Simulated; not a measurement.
The system is BaAs2Ru2.

```
CELL_PARAMETERS angstrom
-2.08560 2.08560 6.21246
2.08560 -2.08560 6.21246
2.08560 2.08560 -6.21246
ATOMIC_POSITIONS crystal
Ba 0.00000 0.00000 0.00000
Ru 0.25000 0.75000 0.50000
Ru 0.75000 0.25000 0.50000
As 0.34863 0.34863 0.00000
As 0.65137 0.65137 0.00000
```

The cell is a database's computed one.

- Program: an electronic-structure code
- Task: relaxation of cell and atoms
- Functional: BLYP
- Dispersion: D4
- Potentials or basis: built-in PAW
- Cutoff: 420 eV (not typed: the program's choice for these potentials)
- k mesh: 9 × 9 × 9
- Occupations: fermi-dirac, width 0.05 eV
- Spin: no spin polarisation

At the start: volume 21.62 Å³/atom.

Question: Where does the relaxation end?

Answer: It ends after 5 steps and the volume is 21.67 Å³/atom (+0.3 %); space group I4/mmm (No. 139, to 0.05 Å).

Step by step:
```
step  energy change (eV)  largest force (eV/Å)  volume (Å³)
   1              0.0000                0.7308       108.09
   2             -0.0374                0.1747       107.69
   3             -0.0405                0.0063       108.47
   4             -0.0405                0.0008       108.37
   5             -0.0406                0.0008       108.37
```

Final structure:
```
Ba Ru As
1.0
    -2.09825    2.09825    6.15355
     2.09825   -2.09825    6.15355
     2.09825    2.09825   -6.15355
Ba Ru As
1 2 2
Direct
  0.00000 0.00000 0.00000
  0.25000 0.75000 0.50000
  0.75000 0.25000 0.50000
  0.35247 0.35247 0.00000
  0.64753 0.64753 0.00000
```

Caveat: the plane-wave basis is chosen anew once the cell has moved, so the energies of steps on either side of that aren't comparable; the PAW data sets come from PBE, with cores solved anew for the run's functional, which leaves a small shift of forces and pressure.

Time and hardware: the BLYP+D4 cell relaxation behind this (5 atoms in its input) took 13 s of wall time on 2 threads of AMD EPYC 9R45 (Zen 5), with a peak memory of 0.61 GiB. The command was `dft run input.yaml --threads 2 --pin off --max-ram 5632MiB --backend cpu --events-out ev --progress --plain --runs-dir out`. The host was shared with other jobs. The program was a development build.
